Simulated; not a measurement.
CaCl2:

```
Ca Cl
1.0
     6.40524    0.00000    0.00000
     0.00000    6.40524    0.00000
     0.00000    0.00000    4.18433
Ca Cl
2 4
Direct
  0.00000 0.00000 0.00000
  0.50000 0.50000 0.50000
  0.19680 0.80320 0.50000
  0.30320 0.30320 0.00000
  0.80320 0.19680 0.50000
  0.69680 0.69680 0.00000
```

The cell comes from a database or a generator and needn't be the stable form of this composition.

Base run:

```yaml
Program: an electronic-structure code
Functional: PBEsol
Potentials_or_basis: all-electron LAPW, scalar-relativistic
Cutoff: 172 eV
Density_cutoff: 687 eV
Basis_error_allowed: 0.002 eV/atom
k_mesh: 4 × 4 × 7
Occupations: fermi-dirac, width 0.05 eV
Spin: no spin polarisation
```

Its results: band gap on the k mesh 5.23 eV, direct; pressure -1.1 GPa; largest force 0.054 eV/Å.

Problem. The run is repeated on the same cell with these changes: functional from PBEsol to r2SCAN. What comes out?

Solution. Band gap on the k mesh 5.92 eV, direct; pressure -0.2 GPa; largest force 0.003 eV/Å.

r2SCAN gives the wider gap, since meta-GGAs in the generalised Kohn-Sham scheme recover part of the derivative discontinuity.

Not every run made on this cell is shown here.

Wall time of the runs with 6 atoms in the input: PBEsol band structure, 23 s; r2SCAN band structure, 24 s. They ran on 4 threads of Intel Xeon at 2.5 GHz (Skylake/Cascade Lake). Each time covers all that its run computed. The hosts were shared, and the program was a development build.
